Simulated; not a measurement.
# WN2 (P-6m2): topological invariants

Is WN2 (P-6m2) topological at this level? Invariants are computed plane by plane.

Method: DFT PBE with spin–orbit coupling, plane waves, PAW.

2 further runs of the same task are left out: 2 set aside as unsound or not needed.

### 1 Starting point

It takes space group P-6m2 (No. 187, hexagonal). Conventional cell: a = 2.916 Å, b = 2.916 Å, c = 3.901 Å, α = 90.00°, β = 90.00°, γ = 120.00°. N (site symmetry 3m) has 1 N at 1.42 Å as nearest neighbours. Around W (site symmetry -6m2) lie 6 N at 2.09 Å.

As a file:

```cif
data_structure
_symmetry_space_group_name_H-M 'P-6m2'
_symmetry_Int_Tables_number 187
_cell_length_a 2.9164
_cell_length_b 2.9164
_cell_length_c 3.9011
_cell_angle_alpha 90.000
_cell_angle_beta 90.000
_cell_angle_gamma 120.000
_cell_volume 28.74
loop_
_atom_site_label
_atom_site_type_symbol
_atom_site_symmetry_multiplicity
_atom_site_Wyckoff_symbol
_atom_site_fract_x
_atom_site_fract_y
_atom_site_fract_z
_atom_site_occupancy
N1 N 2 g 0.00000 0.00000 0.81825 1
W1 W 1 f 0.66667 0.33333 0.50000 1
```

The cell is the database one, not relaxed. An earlier run on this cell at PBE, without spin–orbit coupling gave 3.34 GPa at 9.578 Å³/atom (14×14×10 mesh), mesh gap 1.22 eV. The cell is compressed at this level.

### 2 Spin-orbit coupling: topological invariants

input.yaml

```yaml
crystal:
  lattice:
    - [2.9164103312, -1.0e-10, 0.0]
    - [-1.4582051655, 2.5256854347, 0.0]
    - [0.0, 0.0, 3.9011068697]
  atoms:
    - { symbol: "N", position: [0.0, 0.0, 0.81824904] }
    - { symbol: "N", position: [0.0, 0.0, 0.18175096] }
    - { symbol: W, position: [0.6666666667, 0.3333333333, 0.5] }
basis:
  ecutwfc: 420
  ecutrho_ratio: 4
kpoints:
  mp_grid: { grid: [8, 8, 6] }
hamiltonian:
  xc: pbe
scf:
  occupations: { method: gaussian, width: 0.05 }
output:
  forces: true
  stress: true
  eigenvalues: true
  populations: true
  topological_invariants: true
magnetization:
  noncollinear: true
  spin_orbit: true
```

Run with:

```bash
$ dft run input.yaml --threads 4 --pin off --max-ram 9216MiB --backend cpu --events-out ev --progress --plain --runs-dir out
```

The program printed, shortened:

```text
Warning: RAYON_NUM_THREADS=4 ignored (pool sized by the plan → 4); use --threads N
band count auto-derived: 36 (N_el = 24.0; filled up to band 24; 32 without output.topological_invariants, output.pair_interaction, output.eigenstates.de_dk, output.active_space.bands or, under a hybrid functional, output.transmission)
[...]
Pseudopotentials: kind: paw_fr
Pseudopotential: N, paw_fr, valence charge 5, recommended cutoff 420 eV (normal), N.paw#standard-fr
Pseudopotential: W, paw_fr, valence charge 14, recommended cutoff 420 eV (normal), W.paw#standard-fr
Functional definition: PBE
[...]
non-collinear run that drives no moment, with spin-orbit: no starting moment large enough to seed its density (crystal.atoms[].spin), no starting occupations that ask for one, no magnetisation constraint and no magnetic field, so the semilocal B_xc is pinned to zero
Crystal: 3 atoms, lattice volume = 28.735 Å³
Basis set: ecut = 420 eV, 565 PW (Γ), exchange–correlation on 40×40×54 points (8 copies of the dense FFT grid, shifted against one another)
Bands: 36, of which v1, the nominal top of the filled ones, is band 24 counted from 1 (23 counted from 0)
Symmetry: 12 space group operations + 12 with time reversal
Magnetic group: BNS 187.210 (UNI 1440), of the structure as read, at distance tolerance 3.1e-5 Å
k-points: 40 of 384 (time reversal used)
Projection manifold: j_resolved (fully-relativistic pseudo-atomic orbitals)
[...]
NSCF: frozen V_eff on 60 k-points
SCF converged after 8 iterations
Magnetization: |M| = 0.0000 μB,  M = (+0.0000, +0.0000, +0.0000) μB
Absolute magnetization: 0.0000 μB (∫|m|)
  site 0: m = (+0.0000, +0.0000, +0.0000) μB, |m| = 0.0000 μB  (R = 0.58 Å)
  site 1: m = (+0.0000, +0.0000, +0.0000) μB, |m| = 0.0000 μB  (R = 0.58 Å)
  site 2: m = (+0.0000, +0.0000, +0.0000) μB, |m| = 0.0000 μB  (R = 0.86 Å)
Free energy (F): -11178.207761 eV
[...]
E sigma→0 (E₀):  -11178.207761 eV
Fermi energy:    18.192385 eV
[...]
--- Forces (eV/Å), atoms counted from 1 ---
  atom   1  N      0.00000000    -0.00000000     0.04111117
  atom   2  N      0.00000000    -0.00000000    -0.04111117
  atom   3  W      0.00000000     0.00000000     0.00000000
[...]
--- Stress (GPa, compression-positive) ---
        2.712163       0.000000       0.000000
       -0.000000       2.712163       0.000000
        0.000000       0.000000       3.863188
  P = ⅓ Tr σ = 3.0958 GPa (30.958 kbar)
--- Band table (eV; the first three rows and the last of 40) ---
[...]
--- Löwdin populations: 3 sites ---
  site symbol       q [e]
     0      N      5.4143
     1      N      5.4143
     2      W     13.0469
  spilling = 0.005191 (of n_electrons = 24.000000)
--- Topological invariants of the lowest 24 bands, as many as the electrons (of this functional, at the state reached) ---
  Z2 = 0;(000)
  bands 24 and 25 are separated throughout the zone, as estimated from the states at the SCF's k-points
  smallest direct gap kept (no minimum is searched for): 1.0711 eV, known to 1.0e-3 eV, at k = (0.3125, 0.3796, 0.4939) in reciprocal vectors
  plane       ν
  k1 = 0      0
  k1 = 1/2    0
  k2 = 0      0
  k2 = 1/2    0
  k3 = 0      0
  k3 = 1/2    0
```

It took 35 s on 4 threads of Arm Neoverse V1, shared host; peak memory 0.64 GiB.

In short: volume 9.578 Å³/atom, pressure 3.10 GPa, gap on the mesh 1.22 eV.

Invariants of the lowest 24 bands, plane by plane:

```csv
axis,plane,result,index
b1,centre,z2,0
b1,face,z2,0
b2,centre,z2,0
b2,face,z2,0
b3,centre,z2,0
b3,face,z2,0
```

### 3 Volume × 1.05, atoms carried along

input.yaml, as its differences from that of step 2:

```diff
@@ -2,5 +2,5 @@
   lattice:
-    - [2.9164103312, -1.0e-10, 0.0]
-    - [-1.4582051655, 2.5256854347, 0.0]
-    - [0.0, 0.0, 3.9011068697]
+    - [2.9642288356, -1.0e-10, 0.0]
+    - [-1.4821144177, 2.5670974743, 0.0]
+    - [0.0, 0.0, 3.9650708099]
   atoms:
```

Run with:

```bash
$ dft run input.yaml --threads 4 --pin off --max-ram 9216MiB --backend cpu --events-out ev --progress --plain --runs-dir out
```

The program printed, shortened:

```text
Warning: RAYON_NUM_THREADS=4 ignored (pool sized by the plan → 4); use --threads N
band count auto-derived: 36 (N_el = 24.0; filled up to band 24; 32 without output.topological_invariants, output.pair_interaction, output.eigenstates.de_dk, output.active_space.bands or, under a hybrid functional, output.transmission)
[...]
Pseudopotentials: kind: paw_fr
Pseudopotential: N, paw_fr, valence charge 5, recommended cutoff 420 eV (normal), N.paw#standard-fr
Pseudopotential: W, paw_fr, valence charge 14, recommended cutoff 420 eV (normal), W.paw#standard-fr
Functional definition: PBE
[...]
non-collinear run that drives no moment, with spin-orbit: no starting moment large enough to seed its density (crystal.atoms[].spin), no starting occupations that ask for one, no magnetisation constraint and no magnetic field, so the semilocal B_xc is pinned to zero
Crystal: 3 atoms, lattice volume = 30.172 Å³
[...]
  atom   2  N     -0.00000000    -0.00000000     0.14069401
  atom   3  W      0.00000000    -0.00000000     0.00000000
[...]
--- Stress (GPa, compression-positive) ---
      -11.994175      -0.000000       0.000000
       -0.000000     -11.994175      -0.000000
        0.000000      -0.000000     -16.136776
  P = ⅓ Tr σ = -13.3750 GPa (-133.750 kbar)
--- Band table (eV; the first three rows and the last of 40) ---
[...]
--- Löwdin populations: 3 sites ---
  site symbol       q [e]
     0      N      5.4230
     1      N      5.4230
     2      W     13.0276
  spilling = 0.005265 (of n_electrons = 24.000000)
--- Topological invariants of the lowest 24 bands, as many as the electrons (of this functional, at the state reached) ---
  Z2 = 0;(000)
  bands 24 and 25 are separated throughout the zone, as estimated from the states at the SCF's k-points
  smallest direct gap kept (no minimum is searched for): 0.8828 eV, known to 1.7e-3 eV, at k = (0.3125, 0.3796, 0.4939) in reciprocal vectors
  plane       ν
  k1 = 0      0
  k1 = 1/2    0
  k2 = 0      0
  k2 = 1/2    0
  k3 = 0      0
  k3 = 1/2    0
```

Wall time 36 s (4 threads of Arm Neoverse V1, shared host); peak memory 0.64 GiB.

This gives: volume 10.057 Å³/atom, pressure -13.38 GPa, gap on the mesh 1.06 eV.

Invariants of the lowest 24 bands, plane by plane:

```
axis   plane  result  index
  b1  centre      z2      0
  b1    face      z2      0
  b2  centre      z2      0
  b2    face      z2      0
  b3  centre      z2      0
  b3    face      z2      0
```

### 4 Volume × 0.96, atoms carried along

input.yaml, as its differences from that of step 3:

```diff
@@ -2,5 +2,5 @@
   lattice:
-    - [2.9642288356, -1.0e-10, 0.0]
-    - [-1.4821144177, 2.5670974743, 0.0]
-    - [0.0, 0.0, 3.9650708099]
+    - [2.876994549, -1.0e-10, 0.0]
+    - [-1.4384972744, 2.491550366, 0.0]
+    - [0.0, 0.0, 3.8483827461]
   atoms:
```

Run with:

```bash
$ dft run input.yaml --threads 4 --pin off --max-ram 9216MiB --backend cpu --events-out ev --progress --plain --runs-dir out
```

The program printed:

```text
Warning: RAYON_NUM_THREADS=4 ignored (pool sized by the plan → 4); use --threads N
band count auto-derived: 36 (N_el = 24.0; filled up to band 24; 32 without output.topological_invariants, output.pair_interaction, output.eigenstates.de_dk, output.active_space.bands or, under a hybrid functional, output.transmission)
Engine: dft, aarch64-unknown-linux-gnu
Pseudopotentials: kind: paw_fr
Pseudopotential: N, paw_fr, valence charge 5, recommended cutoff 420 eV (normal), N.paw#standard-fr
Pseudopotential: W, paw_fr, valence charge 14, recommended cutoff 420 eV (normal), W.paw#standard-fr
Functional definition: PBE
  parameter kappa = 0.804
  parameter beta = 0.06672455060314922
  exchange = pbe_x(kappa = kappa, mu = beta*pi^2/3)
  correlation = pbe_c(beta = beta)
non-collinear run that drives no moment, with spin-orbit: no starting moment large enough to seed its density (crystal.atoms[].spin), no starting occupations that ask for one, no magnetisation constraint and no magnetic field, so the semilocal B_xc is pinned to zero
Crystal: 3 atoms, lattice volume = 27.586 Å³
Basis set: ecut = 420 eV, 529 PW (Γ), exchange–correlation on 40×40×54 points (8 copies of the dense FFT grid, shifted against one another)
Bands: 36, of which v1, the nominal top of the filled ones, is band 24 counted from 1 (23 counted from 0)
Symmetry: 12 space group operations + 12 with time reversal
Magnetic group: BNS 187.210 (UNI 1440), of the structure as read, at distance tolerance 3.0e-5 Å
k-points: 40 of 384 (time reversal used)
Projection manifold: j_resolved (fully-relativistic pseudo-atomic orbitals)
Non-local potential: N, projectors of the file, l = 0: 2, l = 1: 4, l = 2: 2
Non-local potential: W, projectors of the file, l = 0: 3, l = 1: 4, l = 2: 4, l = 3: 2
PAW form: soft (Blöchl's): semilocal exchange-correlation on the pseudo side does not see the compensation charge
PAW one-centre angular grid: N, 110 points (default); XC on 64 Gauss nodes
PAW one-centre angular grid: W, 590 points (default); XC on 64 Gauss nodes
Initial density: superposition of atomic densities (chi_scale 0.1, normalization cell, long waves kept (reshape's long-wave potential 0.00 eV rms))
Initial wavefunctions: pseudopotential atomic-orbital guess
Functional: x = pbe(κ = 0.804, μ = 0.2195149727645171), c = pbe(β = 0.06672455060314922)
SCF iter   1: F=—  HF=-11178.872782 eV  |F-HF|=—  |Δ(HF+E_count)|=         —  Δρ=1.10e-1  dr2=2.47e0  dr2_m=0.00e0 (ungated)  ethr=3.10e-3  |M|=0.00e0 ∫|m|=0.00e0 μB  |m|>n=0.0e0 m-floor=0.0e0 τ_xc=0.0e0  β_m=0.30  ⟨swp⟩=6.2  Hψ=7272  notcnv=0  defer=18
preconditioner: auto → none  [insulator: Δε(μ)=1.356 eV  Ē_g=14.191 eV  σ=0.050 eV  W_gap=1.00  n_scr=8 (ndim 8)  ℏωp=28.3 eV  f_vac=0.000  D(μ)=0.00/eV (n_scr^D=0)  ε∞_Penn≈5.0]
SCF iter   2: F=—  HF=-11178.248078 eV  |F-HF|=—  |Δ(HF+E_count)|=   6.25e-1  Δρ=5.37e-2  dr2=5.49e-1  dr2_m=0.00e0 (ungated)  ethr=3.10e-3  |M|=0.00e0 ∫|m|=0.00e0 μB  |m|>n=0.0e0 m-floor=0.0e0 τ_xc=0.0e0  β_m=0.38  ⟨swp⟩=2.2  Hψ=2513  notcnv=0  defer=234
SCF iter   3: F=—  HF=-11178.145152 eV  |F-HF|=—  |Δ(HF+E_count)|=   1.03e-1  Δρ=2.95e-2  dr2=1.62e-1  dr2_m=0.00e0 (ungated)  ethr=2.29e-3  |M|=0.00e0 ∫|m|=0.00e0 μB  |m|>n=0.0e0 m-floor=0.0e0 τ_xc=0.0e0  β_m=0.37  ⟨swp⟩=2.0  Hψ=2012  notcnv=0  defer=234
SCF iter   4: F=—  HF=-11178.125216 eV  |F-HF|=—  |Δ(HF+E_count)|=   1.99e-2  Δρ=1.19e-2  dr2=1.31e-2  dr2_m=0.00e0 (ungated)  ethr=6.75e-4  |M|=0.00e0 ∫|m|=0.00e0 μB  |m|>n=0.0e0 m-floor=0.0e0 τ_xc=0.0e0  β_m=0.55  ⟨swp⟩=2.0  Hψ=2024  notcnv=0  defer=234
SCF iter   5: F=—  HF=-11178.127641 eV  |F-HF|=—  |Δ(HF+E_count)|=   2.42e-3  Δρ=1.24e-3  dr2=1.67e-4  dr2_m=0.00e0 (ungated)  ethr=5.46e-5  |M|=0.00e0 ∫|m|=0.00e0 μB  |m|>n=0.0e0 m-floor=0.0e0 τ_xc=0.0e0  β_m=0.69  ⟨swp⟩=2.4  Hψ=1875  notcnv=0  defer=234
SCF iter   6: F=—  HF=-11178.127663 eV  |F-HF|=—  |Δ(HF+E_count)|=   2.20e-5  Δρ=1.21e-4  dr2=2.03e-6  dr2_m=0.00e0 (ungated)  ethr=6.98e-7  |M|=0.00e0 ∫|m|=0.00e0 μB  |m|>n=0.0e0 m-floor=0.0e0 τ_xc=0.0e0  β_m=0.71  ⟨swp⟩=2.4  Hψ=2076  notcnv=0  defer=234
SCF iter   7: F=—  HF=-11178.127665 eV  |F-HF|=—  |Δ(HF+E_count)|=   2.09e-6  Δρ=3.29e-5  dr2=7.04e-8  dr2_m=0.00e0 (ungated)  ethr=4.17e-10  |M|=0.00e0 ∫|m|=0.00e0 μB  |m|>n=0.0e0 m-floor=0.0e0 τ_xc=0.0e0  β_m=0.81  ⟨swp⟩=10.3  Hψ=8315  notcnv=0
SCF iter   8: F=-11178.127665 eV  HF=-11178.127665 eV  |F-HF|=5.58e-10  |Δ(HF+E_count)|=   1.04e-7  Δρ=3.62e-6  dr2=2.57e-9  dr2_m=0.00e0 (ungated)  ethr=2.93e-10  |M|=0.00e0 ∫|m|=0.00e0 μB  |m|>n=0.0e0 m-floor=0.0e0 τ_xc=0.0e0  ⟨swp⟩=2.8  Hψ=4850  notcnv=0
Converged-ψ floor refinement (derivative, response, wavefunction or occupation consumer): ⟨swp⟩=5.1  Hψ=9883  notcnv=0
SCF 1 converged in 8 iterations: F = -11178.127665 eV  dr2 = 2.57e-9
NSCF: frozen V_eff on 60 k-points
SCF converged after 8 iterations
Magnetization: |M| = 0.0000 μB,  M = (+0.0000, +0.0000, +0.0000) μB
Absolute magnetization: 0.0000 μB (∫|m|)
  site 0: m = (+0.0000, +0.0000, +0.0000) μB, |m| = 0.0000 μB  (R = 0.58 Å)
  site 1: m = (+0.0000, +0.0000, +0.0000) μB, |m| = 0.0000 μB  (R = 0.58 Å)
  site 2: m = (+0.0000, +0.0000, +0.0000) μB, |m| = 0.0000 μB  (R = 0.85 Å)
Free energy (F): -11178.127665 eV
Harris-Foulkes:  -11178.127665 eV  (|F-HF|=5.58e-10)
Internal energy: -11178.127665 eV  (E = F + TS)
E sigma→0 (E₀):  -11178.127665 eV
Fermi energy:    19.162368 eV
--- Per-component energies (eV) ---
  E_band       = -71.322466
  E_kinetic    = 720.682875
  E_local      = -1028.484213  (includes V_loc(G=0)·N_el)
  E_nonlocal   = 85.616406
  E_hartree    = 353.487745
  E_xc         = -388.617267
  E_vxc        = -393.903981  (∫ρ·V_xc dr)
  E_paw        = -8837.924059  (= ΣΔE_a)
  E_vpaw       = -162.207960  (= ΣTr[D̂ρ^β])
  E_aug_tail   = 0.000135  (compensation charges beyond the density's cutoff)
  E_ewald      = -2082.889286
  E_smearing   = -0.000000  (= −TS)
  E_closure    = 0.000000  (closes the sum)
  Σ components = -11178.127665   (vs F -11178.127665, Δ=0.00e0)
--- Forces (eV/Å), atoms counted from 1 ---
  atom   1  N      0.00000000     0.00000000     0.21474009
  atom   2  N      0.00000000     0.00000000    -0.21474009
  atom   3  W      0.00000000     0.00000000     0.00000000
  max |Σ_I F_I| component: 5.55e-16 eV/Å
--- Stress (GPa, compression-positive) ---
       17.753819      -0.000000       0.000000
       -0.000000      17.753819       0.000000
        0.000000       0.000000      24.092975
  P = ⅓ Tr σ = 19.8669 GPa (198.669 kbar)
--- Band table (eV; the first three rows and the last of 40) ---
  k-point 0: bands = ["-55.8924", "-55.8924", "-27.2259", "-27.2259", "-17.5684", "-17.5684", "-17.2867", "-17.2867", "-2.5420", "-2.5420", "6.5824", "6.5824", "7.0263", "7.0263", "12.1876", "12.1876", "12.3141", "12.3141", "16.2944", "16.2944", "16.4821", "16.4821", "17.4423", "17.4423", "19.8173", "19.8173", "20.2450", "20.2450", "22.2451", "22.2451", "22.9874", "22.9874", "23.2546", "23.2546", "27.4648", "27.4648"]
  k-point 1: bands = ["-55.8923", "-55.8923", "-27.2273", "-27.2273", "-17.5812", "-17.5812", "-17.2860", "-17.2860", "-2.3210", "-2.3210", "4.7501", "4.7501", "9.0516", "9.0516", "12.3157", "12.3812", "12.4674", "12.4674", "15.7088", "15.7838", "15.7838", "15.9561", "17.1834", "17.1834", "20.2248", "20.6844", "20.6844", "20.6893", "22.3689", "22.3689", "22.9634", "22.9634", "23.0023", "23.2761", "26.9403", "26.9403"]
  k-point 2: bands = ["-55.8920", "-55.8920", "-27.2300", "-27.2300", "-17.6062", "-17.6062", "-17.2846", "-17.2846", "-1.7804", "-1.7804", "3.1168", "3.1168", "11.2870", "11.2870", "12.7534", "12.8815", "12.8996", "12.8996", "14.5790", "14.8171", "14.8171", "14.8264", "16.2462", "16.2462", "21.0082", "21.0819", "21.0819", "21.4816", "22.9645", "22.9645", "22.9830", "23.2529", "23.2529", "23.3267", "25.9629", "25.9629"]
  k-point 39: bands = ["-55.8125", "-55.8125", "-27.4718", "-27.4348", "-18.2108", "-18.0518", "-17.6783", "-17.6321", "-1.0818", "-1.0766", "4.5898", "5.0964", "9.4536", "9.5029", "10.9129", "10.9672", "12.2249", "12.2878", "13.8985", "14.1027", "15.4245", "15.7277", "18.2419", "18.5053", "20.1047", "20.2599", "21.1808", "21.3498", "23.1690", "23.4068", "24.2696", "24.5610", "27.5927", "27.6594", "29.7561", "29.7881"]
--- Löwdin populations: 3 sites ---
  site symbol       q [e]
     0      N      5.4064
     1      N      5.4064
     2      W     13.0641
  spilling = 0.005131 (of n_electrons = 24.000000)
--- Topological invariants of the lowest 24 bands, as many as the electrons (of this functional, at the state reached) ---
  Z2 = 0;(000)
  bands 24 and 25 are separated throughout the zone, as estimated from the states at the SCF's k-points
  smallest direct gap kept (no minimum is searched for): 1.2320 eV, known to 1.2e-3 eV, at k = (0.3125, 0.3796, 0.4939) in reciprocal vectors
  plane       ν
  k1 = 0      0
  k1 = 1/2    0
  k2 = 0      0
  k2 = 1/2    0
  k3 = 0      0
  k3 = 1/2    0
```

Wall time 35 s (4 threads of Arm Neoverse V1, shared host); peak memory 0.64 GiB.

This gives: volume 9.195 Å³/atom, pressure 19.87 GPa, gap on the mesh 1.31 eV.

Invariants of the lowest 24 bands, plane by plane:

```csv
axis,plane,result,index
b1,centre,z2,0
b1,face,z2,0
b2,centre,z2,0
b2,face,z2,0
b3,centre,z2,0
b3,face,z2,0
```

### 5 Summary of results

| quantity | value |
| --- | --- |
| invariants, volume × 1 | (0;000) |
| invariants, volume × 0.96 | (0;000) |
| invariants, volume × 1.05 | (0;000) |

The Z2 indices are (0;000): topologically trivial. The same holds at the other volumes. The band order is that of a semilocal functional.
